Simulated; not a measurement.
# Pd under changes of volume

One of the cells (15.531 Å³/atom); the others are scaled copies at fixed shape and fractional positions:

```
Pd
1.0
     2.78367    0.00000    0.00000
    -1.39183    2.41072    0.00000
     0.00000    0.00000    4.62889
Pd
2
Direct
  0.33333 0.66667 0.25000
  0.66667 0.33333 0.75000
```

This isn't the form of Pd at room conditions, which is fcc.

| Item | Value |
| --- | --- |
| Program | unnamed code |
| Functional | r2SCAN |
| Potentials or basis | all-electron LAPW, scalar-relativistic |
| Cutoff | 260 eV (chosen from the basis error) |
| Basis error allowed | 0.001 eV/atom |
| k mesh | 11 × 11 × 6 |
| Occupations | fermi-dirac, width 0.05 eV |
| Spin | no spin polarisation |

```tsv
volume (Å³/atom)	energy over the lowest point (meV/atom)	pressure (GPa)
14.600	5.98	5.4
14.910	0.00	1.2
15.221	1.53	-2.4
15.531	9.58	-5.6
15.842	?	?
16.153	42.00	-10.7
16.463	65.02	-12.8
```

What does the run at 15.842 Å³/atom give?

Energy over the lowest point 23.31 meV/atom; pressure -8.3 GPa.

Worked out: A Birch-Murnaghan fit of order 3 (a polynomial in V^(-2/3)) to the other rows has its minimum at 15.00 Å³/atom with B0 = V·E''(V) = 179 GPa and B' = 5.5 at fixed shape and positions, which overstates the stiffness. It gives 23.30 meV/atom at 15.842 Å³/atom, against the run's 23.31, and -dE/dV = -8.4 GPa, against -8.3.

Energies are extrapolated to zero smearing.

Timing: 7 timed runs behind this (r2SCAN single point; inputs of 2 atoms) needed 23 to 34 s of wall time each (median 26 s), on one thread of Intel Xeon at 2.7 GHz. Launch command: `dft run input.yaml --threads 1 --pin off --max-ram 3072MiB --backend cpu --events-out ev --progress --plain --runs-dir out`. The hosts were shared with other jobs. The program was a development build.
